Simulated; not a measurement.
# How much do the gradients of Al2O3 with Br replacing O depend on the method?

Cell: a supercell of Al2O3 (corundum type, R-3c) built from a Materials Project structure (computed, not necessarily an observed phase), with the ions relaxed around the defect (PBE).

Space group C2 (No. 5); a = 10.3559, b = 9.6101, c = 7.0640 Å, β = 95.84°.

| site | Wyckoff | site symmetry | x | y | z |
| --- | --- | --- | --- | --- | --- |
| Al1 | 4c | 1 | 0.6492 | 0.0000 | 0.1046 |
| Al2 | 4c | 1 | 0.1420 | 0.9953 | 0.0868 |
| Al3 | 4c | 1 | 0.3880 | 0.7394 | 0.6106 |
| Al4 | 4c | 1 | 0.3985 | 0.2514 | 0.6046 |
| Al9 | 4c | 1 | 0.1427 | 0.9961 | 0.6106 |
| Al10 | 4c | 1 | 0.6786 | 0.0190 | 0.6265 |
| Al11 | 4c | 1 | 0.3978 | 0.2470 | 0.0983 |
| Al12 | 4c | 1 | 0.3968 | 0.7506 | 0.1039 |
| Br | 2b | 2 | 0.5000 | 0.9227 | 0.5000 |
| O18 | 2b | 2 | 0.5000 | 0.4010 | 0.5000 |
| O19 | 4c | 1 | 0.7506 | 0.1514 | 0.0012 |
| O21 | 4c | 1 | 0.5788 | 0.8250 | 0.1511 |
| O22 | 4c | 1 | 0.5750 | 0.3238 | 0.1509 |
| O23 | 4c | 1 | 0.8406 | 0.0700 | 0.6663 |
| O24 | 4c | 1 | 0.3183 | 0.0811 | 0.6488 |
| O25 | 4c | 1 | 0.4174 | 0.1777 | 0.3437 |
| O26 | 4c | 1 | 0.4232 | 0.6727 | 0.3486 |
| O27 | 4c | 1 | 0.1716 | 0.9209 | 0.8474 |
| O28 | 4c | 1 | 0.6787 | 0.9236 | 0.8515 |
| O37 | 2a | 2 | 0.5000 | 0.0935 | 0.0000 |
| O38 | 2a | 2 | 0.5000 | 0.5976 | 0.0000 |
| O39 | 4c | 1 | 0.2461 | 0.8476 | 0.5009 |

One atom of each set is listed; the run and its k-mesh use a cell of 40 atoms with edges of 7.06, 7.06, 7.06 Å.

First run. Method: Kohn–Sham DFT, PBE, plane waves and PAW, scalar-relativistic, 420 eV cutoff, Γ-centred 3×3×3 k-points, Fermi–Dirac smearing 0.01 eV, cell charge +1.

```
site  V_zz (10²¹ V/m²)     η
 Al2             -0.73  0.99
 Al3             -1.88  0.80
Al10             -2.10  0.82
  Br            -11.39  0.66
 O18             -3.31  0.35
 O21             -3.63  0.56
 O23              3.12  0.79
 O24             -5.78  0.20
 O25             -5.20  0.13
 O27             -3.34  0.84
 O28             -3.98  0.98
 O37             -3.65  0.79
 O38             -4.25  0.19
 O39             -3.65  0.76
```

Second run. The same atoms and settings, except that the functional is r2SCAN and the cutoff is 500 eV.

Q: Given the first result, estimate the second.

A: 

| site | V_zz | η | change of V_zz |
| --- | --- | --- | --- |
| Al2 | -0.73 | 0.99 | 0.00 |
| Al3 | -1.82 | 0.84 | +0.06 |
| Al10 | -2.04 | 0.85 | +0.06 |
| Br | -11.00 | 0.68 | +0.39 |
| O18 | -3.26 | 0.34 | +0.05 |
| O21 | -3.62 | 0.57 | +0.01 |
| O23 | 3.14 | 0.75 | +0.02 |
| O24 | -5.92 | 0.19 | -0.14 |
| O25 | -5.27 | 0.14 | -0.07 |
| O27 | -3.31 | 0.85 | +0.03 |
| O28 | 3.98 | 1.00 | – |
| O37 | -3.61 | 0.80 | +0.04 |
| O38 | -4.25 | 0.18 | 0.00 |
| O39 | -3.63 | 0.81 | +0.02 |

The largest change of V_zz along a kept axis is on Br, from -11.39 to -11.00. In per cent, |V_zz| changes by -3 to 0 on Al, -3 on Br, -1 to +2 on O (all sites that start above 0.5, bar those whose gradient vanishes or changes sign or whose main axis turns by over 40°). On O28 the largest principal value lies along another axis in the second run, so the two V_zz can't be compared directly. The table leaves out 8 of the 22 sites, with |V_zz| up to 3.85; their tensors move by 0.05 at most along any direction. The statements above cover all sites.

The defect repeats with the cell of 40 atoms, so it feels its images: sites between two images don't show the values beside a lone defect, and zeros or small values of η there can come from the images' arrangement. Al and O carry a gradient in the pure host already, so the values there aren't the defect's effect alone. The relaxation keeps the site symmetry 2 of the start, so the impurity can move only along its axis; a start off the site could end lower. A uniform background compensates the cell's charge.
For the first run: The cell keeps the host's lattice, where the PBE pressure is 14 GPa (in a charged cell this depends on the convention for the mean potential).
For the second run: With these PAW files V_zz is typically within 2 to 3 % of all-electron values, but misses above 10 % occur on Al. The cell keeps the host's lattice, where the r2SCAN pressure is 7 GPa (in a charged cell this depends on the convention for the mean potential).

Of two timed runs behind this (inputs of 40 atoms), the shorter needed 1.7 min of wall time and the longer 2.3 min, on one thread of Intel Xeon 6975P-C (Granite Rapids). Launch command: `dft run input.yaml --threads 1 --pin off --max-ram 3072MiB --backend cpu --events-out ev --progress --plain --runs-dir out`. The machines were shared with other jobs. The program was a development build.
